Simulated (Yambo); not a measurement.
Input of a Yambo 5.3.0 run:

The input optics1.in:

```
optics
chi
Chimod= "HARTREE"
% BndsRnXd
 1 | 35 |
%
NGsBlkXd= 3 Ry
% LongDrXd
 1 | 0 | 0 |
%
% QpntsRXd
 1 | 1 |
%
% EnRngeXd
 0 | 20 | eV
%
% DmRngeXd
 0.1 | 0.1 | eV
%
ETStpsXd= 200
```

Contents of scf.in:

```
&CONTROL
  calculation = 'scf'
  prefix = 'pwscf'
  outdir = './tmp'
  pseudo_dir = './pseudo'
/
&SYSTEM
  ibrav = 0
  nat = 2
  ntyp = 2
  ecutwfc = 88
  nbnd = 16
  occupations = 'smearing'
  smearing = 'fd'
  degauss = 0.00367493
  force_symmorphic = .true.
/
&ELECTRONS
  conv_thr = 4d-10
  electron_maxstep = 120
  mixing_beta = 0.5
/
ATOMIC_SPECIES
Se    78.9710 Se.upf
Be     9.0122 Be.upf
CELL_PARAMETERS angstrom
   0.0000000000    2.5350000000    2.5350000000
   2.5350000000    0.0000000000    2.5350000000
   2.5350000000    2.5350000000    0.0000000000
ATOMIC_POSITIONS crystal
Se     0.7500000000    0.7500000000    0.7500000000
Be     0.0000000000    0.0000000000    0.0000000000
K_POINTS automatic
10 10 10 0 0 0
```

nscf.in

```
&CONTROL
  calculation = 'nscf'
  prefix = 'pwscf'
  outdir = './tmp'
  pseudo_dir = './pseudo'
/
&SYSTEM
  ibrav = 0
  nat = 2
  ntyp = 2
  ecutwfc = 88
  nbnd = 160
  occupations = 'fixed'
  force_symmorphic = .true.
/
&ELECTRONS
  conv_thr = 1d-08
  diago_full_acc = .true.
  diago_thr_init = 1d-06
/
ATOMIC_SPECIES
Se    78.9710 Se.upf
Be     9.0122 Be.upf
CELL_PARAMETERS angstrom
   0.0000000000    2.5350000000    2.5350000000
   2.5350000000    0.0000000000    2.5350000000
   2.5350000000    2.5350000000    0.0000000000
ATOMIC_POSITIONS crystal
Se     0.7500000000    0.7500000000    0.7500000000
Be     0.0000000000    0.0000000000    0.0000000000
K_POINTS automatic
4 4 4 0 0 0
```

Potentials or basis: PseudoDojo 0.4.1 SR PBEsol standard.

The run is started by

```sh
$ OMP_NUM_THREADS=1 pw.x -in scf.in > scf.out
$ OMP_NUM_THREADS=1 pw.x -in nscf.in > nscf.out
$ cd tmp/pwscf.save; p2y; mv SAVE ../..; cd ../..
$ OMP_NUM_THREADS=1 yambo
$ OMP_NUM_THREADS=1 yambo -F optics1.in -J optics1 -C optics1_out
```

**Question.** Estimate the electronic dielectric constant along the field.

**Answer.** 7.28.

**Question.** Estimate the electronic dielectric constant along the field, independent particles.

**Answer.** 8.11.

**Question.** What does it give for the band gap on the k mesh, mean-field level?

**Answer.** 2.39 eV, indirect (least direct gap 4.55 eV).

Dielectric function (along the field direction of the input):
```csv
energy (eV),real part,imaginary part
0.30,7.30,0.10
1.31,7.58,0.11
2.31,8.34,0.16
3.32,10.06,0.30
4.42,17.39,3.02
5.43,6.99,22.27
6.43,-11.80,15.24
7.54,-7.50,10.02
8.54,-4.99,1.98
9.55,-1.36,0.74
10.65,0.66,1.77
11.66,0.43,2.35
12.66,-3.39,2.49
13.77,-1.59,0.65
14.77,-0.50,0.30
15.78,-0.06,0.99
16.88,0.20,0.57
17.89,-0.01,0.30
18.89,-0.09,0.17
20.00,0.45,0.33
```

Caveat: the k mesh is coarse (spacing up to 0.54 Å⁻¹), so the values aren't converged; spectra need much finer meshes, so this one isn't converged; these spectra lack excitons. PBEsol gaps usually lie below the measured ones, often by a third to a half.

Timing: the Yambo run behind this (2 atoms in its input) took 2.5 s of wall time on one thread of Arm Neoverse V2. The host was shared with other jobs, which can slow a run. The ground-state run before it isn't counted.
